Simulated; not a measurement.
# Nb2N: a line through a two-coordinate scan

How does the energy of Nb2N (P-3m1, No. 164; 3 atoms in the cell) vary with amplitude of mode 6 (261 cm⁻¹), at equal normal strain along x and y = 2.67 %?

Computed with an electronic-structure code (DFT PBE, scalar-relativistic, plane waves, PAW, unless a step's input says otherwise).

15 further runs of the same task are left out: 15 set aside as unsound or not needed. Runs told in other sessions of the task aren't counted.

## (1) The starting structure

It takes space group P-3m1 (No. 164, trigonal). The conventional cell has a = 3.141 Å, b = 3.141 Å, c = 4.846 Å, α = 90.00°, β = 90.00°, γ = 120.00°. Around Nb (site symmetry 3m) lie 3 N at 2.17 Å. N (site symmetry -3m) has 6 Nb at 2.17 Å in its first shell of neighbours.

Structure file:

```xyz
3
Lattice="3.1409 0.0000 0.0000 -1.5704 2.7201 0.0000 0.0000 0.0000 4.8455" Properties=species:S:1:pos:R:3 pbc="T T T"
Nb    1.5704    0.9067    1.2278
Nb    0.0000    1.8134    3.6177
N     0.0000    0.0000    2.4228
```

It goes back to an entry of the Materials Project, which need not be the stable form.

It is the result of an earlier relaxation at this level (volume 13.80 Å³/atom; gap on the mesh: none (metal)).

## (2) What is varied

The energy is mapped over a normal mode and a strain (zone-centre modes of the cell shown) (x along [1 0 0], y along [1 2 0], z along [0 0 1] of the conventional cell).

- amplitude of mode 6 (261 cm⁻¹), largest displacement in the unstrained cell: 7 values from −0.06 to 0.06 Å
- equal normal strain along x and y: 7 values from −4.00 to 4.00 %

Nothing else is relaxed (the pattern is fixed in fractional coordinates). Energies count from the relaxed high-symmetry cell. Points are written as (first, second).

The modes come from a phonon run on the reference cell, made beforehand.

The patterns, per unit of each coordinate (Å):

| atom | x1 | y1 | z1 |
| --- | --- | --- | --- |
| Nb1 | 0.000 | 0.000 | 1.000 |
| Nb2 | 0.000 | 0.000 | -1.000 |
| N3 | 0.000 | 0.000 | 0.000 |

## (3) The run at (−0.06 Å, 2.67 %)

Input file input.yaml:

```yaml
crystal:
  lattice:
    - [3.224749298, 0.0, 0.0]
    - [-1.612374649, 2.7927148129, 0.0]
    - [0.0, 0.0, 4.8455179369]
  atoms:
    - { symbol: Nb, position: [0.6666666667, 0.3333333333, 0.2410095238] }
    - { symbol: Nb, position: [0.3333333333, 0.6666666667, 0.7589904762] }
    - { symbol: "N", position: [0.0, 0.0, 0.5] }
basis:
  ecutwfc: 520.0
kpoints:
  mp_grid: { grid: [15, 15, 8] }
hamiltonian:
  xc: pbe
  pseudopotentials: { kind: paw, paw: { folder: soft_1 } }
scf:
  occupations: { method: gaussian, width: 0.15 }
output:
  forces: true
  stress: true
  eigenvalues: true
```

Command:

```sh
$ dft run input.yaml --threads 2 --pin off --max-ram 4096MiB --backend cpu --events-out ev --progress --plain --runs-dir out
```

The log of the run, cut to the lines that bear on the results:

```text
Warning: RAYON_NUM_THREADS=2 ignored (pool sized by the plan → 2); use --threads N
[...]
Pseudopotentials: kind: paw
Pseudopotential: Nb, paw, valence charge 13, recommended cutoff 420 eV (normal), <dir>
Pseudopotential: N, paw, valence charge 5, recommended cutoff 420 eV (normal), <dir>
Functional definition: PBE
[...]
Crystal: 3 atoms, lattice volume = 43.638 Å³
Basis set: ecut = 520 eV, 1141 PW (Γ), exchange–correlation on 48×48×80 points (8 copies of the dense FFT grid, shifted against one another)
Bands: 20, of which v1, the nominal top of the filled ones, is band 16 counted from 1 (15 counted from 0)
Symmetry: 12 space group operations
Space group: P-3m1 (ITA 164), of the structure as read, at distance tolerance 3.5e-5 Å
k-points: 192 of 1800
[...]
SCF iter   1: F=—  HF=-9492.154975 eV  |F-HF|=—  |Δ(HF+E_count)|=         —  Δρ=7.61e-2  dr2=4.25e0  ethr=3.10e-3  ⟨swp⟩=5.0  Hψ=15330  notcnv=0
[...]
SCF iter   8: F=-9490.861218 eV  HF=-9490.861218 eV  |F-HF|=2.55e-10  |Δ(HF+E_count)|=   6.19e-8  Δρ=2.09e-6  dr2=7.66e-10  ethr=1.60e-10  ⟨swp⟩=2.1  Hψ=12287  notcnv=0
the search or the solves at the SCF's close seem to have found levels that the self-consistency loop had missed (the run counts 3). By its estimate they hold under 1e-12 electrons; where the run keeps them, the occupations were computed again with them
[...]
SCF converged after 8 iterations
Free energy (F): -9490.861218 eV
[...]
E sigma→0 (E₀):  -9490.853476 eV
Entropy (-TS):   -0.015485 eV (-5.162 meV/atom)
Fermi energy:    17.111735 eV
[...]
--- Forces (eV/Å), atoms counted from 1 ---
  atom   1  Nb     0.00000000     0.00000000     1.59302953
  atom   2  Nb    -0.00000000    -0.00000000    -1.59302953
  atom   3  N     -0.00000000     0.00000000     0.00000000
[...]
--- Stress (GPa, compression-positive) ---
      -16.535868       0.000000       0.000000
        0.000000     -16.535868       0.000000
        0.000000       0.000000      -8.280923
  P = ⅓ Tr σ = -13.7842 GPa (-137.842 kbar)
--- Band table (eV; the first three rows and the last of 192) ---
  k-point 0: bands = ["-38.4867", "-38.3337", "-14.9761", "-14.3223", "-14.3223", "-14.1754", "-14.1754", "-14.0052", "1.2096", "10.3584", "11.9651", "11.9651", "13.8202", "16.8149", "16.8149", "16.8804", "17.1457", "17.1457", "17.4950", "17.9122"]
[...]
```

Run time: 14 s. Hardware: 2 threads of Arm Neoverse N1, shared host; peak memory 0.45 GiB.

Energy on the map's scale: 227 meV.

## (4) Grid point (−0.04 Å, 2.67 %)

Edit input.yaml of step 3 so:

```diff
@@ -6,4 +6,4 @@
   atoms:
-    - { symbol: Nb, position: [0.6666666667, 0.3333333333, 0.2410095238] }
-    - { symbol: Nb, position: [0.3333333333, 0.6666666667, 0.7589904762] }
+    - { symbol: Nb, position: [0.6666666667, 0.3333333333, 0.2451370495] }
+    - { symbol: Nb, position: [0.3333333333, 0.6666666667, 0.7548629505] }
     - { symbol: "N", position: [0.0, 0.0, 0.5] }
```

Command:

```sh
$ dft run input.yaml --threads 2 --pin off --max-ram 4096MiB --backend cpu --events-out ev --progress --plain --runs-dir out
```

The log of the run, cut to the lines that bear on the results:

```text
Warning: RAYON_NUM_THREADS=2 ignored (pool sized by the plan → 2); use --threads N
[...]
[... 4 set-up lines as earlier in the session ...]
[...]
Crystal: 3 atoms, lattice volume = 43.638 Å³
Basis set: ecut = 520 eV, 1141 PW (Γ), exchange–correlation on 48×48×80 points (8 copies of the dense FFT grid, shifted against one another)
Bands: 20, of which v1, the nominal top of the filled ones, is band 16 counted from 1 (15 counted from 0)
[... 2 set-up lines as earlier in the session ...]
k-points: 192 of 1800
[...]
SCF iter   1: F=—  HF=-9492.171618 eV  |F-HF|=—  |Δ(HF+E_count)|=         —  Δρ=7.57e-2  dr2=4.13e0  ethr=3.10e-3  ⟨swp⟩=5.0  Hψ=15247  notcnv=0
[...]
SCF iter   8: F=-9490.918213 eV  HF=-9490.918213 eV  |F-HF|=3.80e-10  |Δ(HF+E_count)|=   6.57e-8  Δρ=2.34e-6  dr2=8.74e-10  ethr=1.74e-10  ⟨swp⟩=2.2  Hψ=12276  notcnv=0
[...]
SCF converged after 8 iterations
Free energy (F): -9490.918213 eV
[...]
E sigma→0 (E₀):  -9490.911083 eV
Entropy (-TS):   -0.014261 eV (-4.754 meV/atom)
Fermi energy:    17.102624 eV
[...]
--- Forces (eV/Å), atoms counted from 1 ---
  atom   1  Nb     0.00000000     0.00000000     1.24924579
  atom   2  Nb    -0.00000000    -0.00000000    -1.24924579
  atom   3  N     -0.00000000     0.00000000     0.00000000
[...]
--- Stress (GPa, compression-positive) ---
      -15.750716       0.000000       0.000000
        0.000000     -15.750716       0.000000
        0.000000       0.000000      -8.566831
  P = ⅓ Tr σ = -13.3561 GPa (-133.561 kbar)
--- Band table (eV; the first three rows and the last of 192) ---
  k-point 0: bands = ["-38.4887", "-38.3383", "-14.9791", "-14.3273", "-14.3273", "-14.1848", "-14.1848", "-14.0080", "1.1511", "10.2788", "11.8087", "11.8087", "13.8240", "16.8745", "16.8745", "16.8838", "17.0538", "17.0538", "17.5936", "18.0236"]
[...]
```

Run time: 11 s. Hardware: 2 threads of Arm Neoverse N1, shared host; peak memory 0.44 GiB.

Energy on the map's scale: 170 meV.

## (5) The run at (−0.02 Å, 2.67 %)

Edit input.yaml of step 4 so:

```diff
@@ -6,4 +6,4 @@
   atoms:
-    - { symbol: Nb, position: [0.6666666667, 0.3333333333, 0.2451370495] }
-    - { symbol: Nb, position: [0.3333333333, 0.6666666667, 0.7548629505] }
+    - { symbol: Nb, position: [0.6666666667, 0.3333333333, 0.2492645753] }
+    - { symbol: Nb, position: [0.3333333333, 0.6666666667, 0.7507354247] }
     - { symbol: "N", position: [0.0, 0.0, 0.5] }
```

Command:

```sh
$ dft run input.yaml --threads 2 --pin off --max-ram 4096MiB --backend cpu --events-out ev --progress --plain --runs-dir out
```

The log of the run, cut to the lines that bear on the results:

```text
[...]
SCF converged after 8 iterations
Free energy (F): -9490.960663 eV
[...]
E sigma→0 (E₀):  -9490.953672 eV
Entropy (-TS):   -0.013981 eV (-4.660 meV/atom)
Fermi energy:    17.085870 eV
[...]
--- Forces (eV/Å), atoms counted from 1 ---
  atom   1  Nb     0.00000000     0.00000000     0.87117016
  atom   2  Nb    -0.00000000    -0.00000000    -0.87117016
  atom   3  N     -0.00000000    -0.00000000     0.00000000
[...]
--- Stress (GPa, compression-positive) ---
      -14.827278       0.000000       0.000000
        0.000000     -14.827278       0.000000
        0.000000       0.000000      -8.520002
  P = ⅓ Tr σ = -12.7249 GPa (-127.249 kbar)
--- Band table (eV; the first three rows and the last of 192) ---
  k-point 0: bands = ["-38.4934", "-38.3431", "-14.9871", "-14.3351", "-14.3351", "-14.1947", "-14.1947", "-14.0109", "1.0951", "10.1984", "11.6522", "11.6522", "13.8257", "16.8589", "16.8589", "16.9006", "17.0314", "17.0314", "17.6864", "18.1346"]
[...]
```

Wall time 11 s (2 threads of Arm Neoverse N1, shared host); peak memory 0.44 GiB.

On the map this point reads 127 meV.

## (6) Grid point (0.00 Å, 2.67 %)

Edit input.yaml of step 5 so:

```diff
@@ -6,4 +6,4 @@
   atoms:
-    - { symbol: Nb, position: [0.6666666667, 0.3333333333, 0.2492645753] }
-    - { symbol: Nb, position: [0.3333333333, 0.6666666667, 0.7507354247] }
+    - { symbol: Nb, position: [0.6666666667, 0.3333333333, 0.253392101] }
+    - { symbol: Nb, position: [0.3333333333, 0.6666666667, 0.746607899] }
     - { symbol: "N", position: [0.0, 0.0, 0.5] }
```

Command:

```sh
$ dft run input.yaml --threads 2 --pin off --max-ram 4096MiB --backend cpu --events-out ev --progress --plain --runs-dir out
```

The log of the run, cut to the lines that bear on the results:

```text
Warning: RAYON_NUM_THREADS=2 ignored (pool sized by the plan → 2); use --threads N
[...]
[... 4 set-up lines as earlier in the session ...]
[...]
Crystal: 3 atoms, lattice volume = 43.638 Å³
Basis set: ecut = 520 eV, 1141 PW (Γ), exchange–correlation on 48×48×80 points (8 copies of the dense FFT grid, shifted against one another)
Bands: 20, of which v1, the nominal top of the filled ones, is band 16 counted from 1 (15 counted from 0)
[... 2 set-up lines as earlier in the session ...]
k-points: 192 of 1800
[...]
SCF iter   1: F=—  HF=-9492.165526 eV  |F-HF|=—  |Δ(HF+E_count)|=         —  Δρ=7.51e-2  dr2=3.89e0  ethr=3.10e-3  ⟨swp⟩=5.0  Hψ=15328  notcnv=0
[...]
SCF iter   8: F=-9490.987894 eV  HF=-9490.987894 eV  |F-HF|=5.78e-10  |Δ(HF+E_count)|=   6.39e-8  Δρ=2.50e-6  dr2=9.34e-10  ethr=1.89e-10  ⟨swp⟩=2.1  Hψ=12466  notcnv=0
[...]
SCF converged after 8 iterations
Free energy (F): -9490.987894 eV
[...]
E sigma→0 (E₀):  -9490.980904 eV
Entropy (-TS):   -0.013980 eV (-4.660 meV/atom)
Fermi energy:    17.071336 eV
[...]
--- Forces (eV/Å), atoms counted from 1 ---
  atom   1  Nb     0.00000000     0.00000000     0.49099029
  atom   2  Nb     0.00000000    -0.00000000    -0.49099029
  atom   3  N     -0.00000000     0.00000000     0.00000000
[...]
--- Stress (GPa, compression-positive) ---
      -13.678483       0.000000       0.000000
        0.000000     -13.678483       0.000000
        0.000000       0.000000      -8.280301
  P = ⅓ Tr σ = -11.8791 GPa (-118.791 kbar)
--- Band table (eV; the first three rows and the last of 192) ---
  k-point 0: bands = ["-38.4984", "-38.3460", "-14.9981", "-14.3436", "-14.3436", "-14.2028", "-14.2028", "-14.0120", "1.0395", "10.1165", "11.4944", "11.4944", "13.8247", "16.7654", "16.7654", "16.9322", "17.0837", "17.0837", "17.7721", "18.2464"]
[...]
```

Wall time 12 s (2 threads of Arm Neoverse N1, shared host); peak memory 0.44 GiB.

On the map this point reads 100 meV.

## (7) Point (0.02 Å, 2.67 %)

Edit input.yaml of step 6 so:

```diff
@@ -6,4 +6,4 @@
   atoms:
-    - { symbol: Nb, position: [0.6666666667, 0.3333333333, 0.253392101] }
-    - { symbol: Nb, position: [0.3333333333, 0.6666666667, 0.746607899] }
+    - { symbol: Nb, position: [0.6666666667, 0.3333333333, 0.2575196267] }
+    - { symbol: Nb, position: [0.3333333333, 0.6666666667, 0.7424803733] }
     - { symbol: "N", position: [0.0, 0.0, 0.5] }
```

Command:

```sh
$ dft run input.yaml --threads 2 --pin off --max-ram 4096MiB --backend cpu --events-out ev --progress --plain --runs-dir out
```

The log of the run, cut to the lines that bear on the results:

```text
Warning: RAYON_NUM_THREADS=2 ignored (pool sized by the plan → 2); use --threads N
[...]
[... 4 set-up lines as earlier in the session ...]
[...]
Crystal: 3 atoms, lattice volume = 43.638 Å³
Basis set: ecut = 520 eV, 1141 PW (Γ), exchange–correlation on 48×48×80 points (8 copies of the dense FFT grid, shifted against one another)
Bands: 20, of which v1, the nominal top of the filled ones, is band 16 counted from 1 (15 counted from 0)
[... 2 set-up lines as earlier in the session ...]
k-points: 192 of 1800
[...]
SCF iter   1: F=—  HF=-9492.140641 eV  |F-HF|=—  |Δ(HF+E_count)|=         —  Δρ=7.49e-2  dr2=3.79e0  ethr=3.10e-3  ⟨swp⟩=5.0  Hψ=15369  notcnv=0
[...]
SCF iter   8: F=-9490.999989 eV  HF=-9490.999989 eV  |F-HF|=7.88e-10  |Δ(HF+E_count)|=   7.12e-8  Δρ=2.66e-6  dr2=9.20e-10  ethr=2.04e-10  ⟨swp⟩=2.4  Hψ=12557  notcnv=0
[...]
SCF converged after 8 iterations
Free energy (F): -9490.999989 eV
[...]
E sigma→0 (E₀):  -9490.993233 eV
Entropy (-TS):   -0.013513 eV (-4.504 meV/atom)
Fermi energy:    17.061446 eV
[...]
--- Forces (eV/Å), atoms counted from 1 ---
  atom   1  Nb    -0.00000000     0.00000000     0.11302470
  atom   2  Nb    -0.00000000    -0.00000000    -0.11302470
  atom   3  N     -0.00000000     0.00000000     0.00000000
[...]
--- Stress (GPa, compression-positive) ---
      -12.297819       0.000000       0.000000
        0.000000     -12.297819       0.000000
        0.000000       0.000000      -7.860672
  P = ⅓ Tr σ = -10.8188 GPa (-108.188 kbar)
--- Band table (eV; the first three rows and the last of 192) ---
  k-point 0: bands = ["-38.5029", "-38.3460", "-15.0114", "-14.3519", "-14.3519", "-14.2083", "-14.2083", "-14.0106", "0.9839", "10.0329", "11.3352", "11.3352", "13.8211", "16.6544", "16.6544", "16.9790", "17.1513", "17.1513", "17.8503", "18.3599"]
[...]
```

Run time: 12 s. Hardware: 2 threads of Arm Neoverse N1, shared host; peak memory 0.44 GiB.

On the map this point reads 88 meV.

## (8) The run at (0.04 Å, 2.67 %)

Edit input.yaml of step 7 so:

```diff
@@ -6,4 +6,4 @@
   atoms:
-    - { symbol: Nb, position: [0.6666666667, 0.3333333333, 0.2575196267] }
-    - { symbol: Nb, position: [0.3333333333, 0.6666666667, 0.7424803733] }
+    - { symbol: Nb, position: [0.6666666667, 0.3333333333, 0.2616471525] }
+    - { symbol: Nb, position: [0.3333333333, 0.6666666667, 0.7383528475] }
     - { symbol: "N", position: [0.0, 0.0, 0.5] }
```

Command:

```sh
$ dft run input.yaml --threads 2 --pin off --max-ram 4096MiB --backend cpu --events-out ev --progress --plain --runs-dir out
```

The log of the run, cut to the lines that bear on the results:

```text
[...]
SCF converged after 8 iterations
Free energy (F): -9490.996643 eV
[...]
E sigma→0 (E₀):  -9490.990701 eV
Entropy (-TS):   -0.011884 eV (-3.961 meV/atom)
Fermi energy:    17.049052 eV
[...]
--- Forces (eV/Å), atoms counted from 1 ---
  atom   1  Nb    -0.00000000     0.00000000    -0.28629250
  atom   2  Nb     0.00000000    -0.00000000     0.28629250
  atom   3  N     -0.00000000     0.00000000     0.00000000
[...]
--- Stress (GPa, compression-positive) ---
      -10.723163       0.000000       0.000000
        0.000000     -10.723163       0.000000
        0.000000       0.000000      -7.201948
  P = ⅓ Tr σ = -9.5494 GPa (-95.494 kbar)
--- Band table (eV; the first three rows and the last of 192) ---
  k-point 0: bands = ["-38.5078", "-38.3441", "-15.0277", "-14.3609", "-14.3609", "-14.2121", "-14.2121", "-14.0074", "0.9288", "9.9482", "11.1749", "11.1749", "13.8158", "16.5377", "16.5377", "17.0407", "17.2219", "17.2219", "17.9209", "18.4754"]
[...]
```

Run time: 12 s. Hardware: 2 threads of Arm Neoverse N1, shared host; peak memory 0.44 GiB.

That is 91 meV from the zero.

## (9) Results

```
amplitude of mode 6 (261 cm⁻¹), largest displacement in the unstrained cell (Å)  step  energy (meV)  slope (meV per Å)  pressure (GPa)  largest force on an atom (eV/Å)
                                                                          −0.06     3           227              −3186          −13.78                             1.59
                                                                          −0.04     4           170              −2498          −13.36                             1.25
                                                                          −0.02     5           127              −1742          −12.72                             0.87
                                                                           0.00     6           100               −982          −11.88                             0.49
                                                                           0.02     7            88               −226          −10.82                             0.11
                                                                           0.04     8            91                573           −9.55                             0.29
                                                                           0.06     –           111               1439           −8.06                             0.72
```

Energies count from the relaxed high-symmetry cell. Rows without a step come from runs not printed here or follow by symmetry. Slopes come from the forces (and the stress, where the cell changes), not from differences of energies.

**Reading.** Of the points computed the energy is lowest at 0.02 Å, 88 meV from the zero. A fit to energies and slopes at the lowest point and its two neighbours puts the minimum at 0.026 Å, with a curvature of about 39000 meV per Å². The highest point computed, at −0.06 Å, lies 139 meV above the lowest. This is one cut through a surface in two coordinates; the map's lowest point lies off it. The final runs have no spin polarisation, so a magnetic state may lie lower.
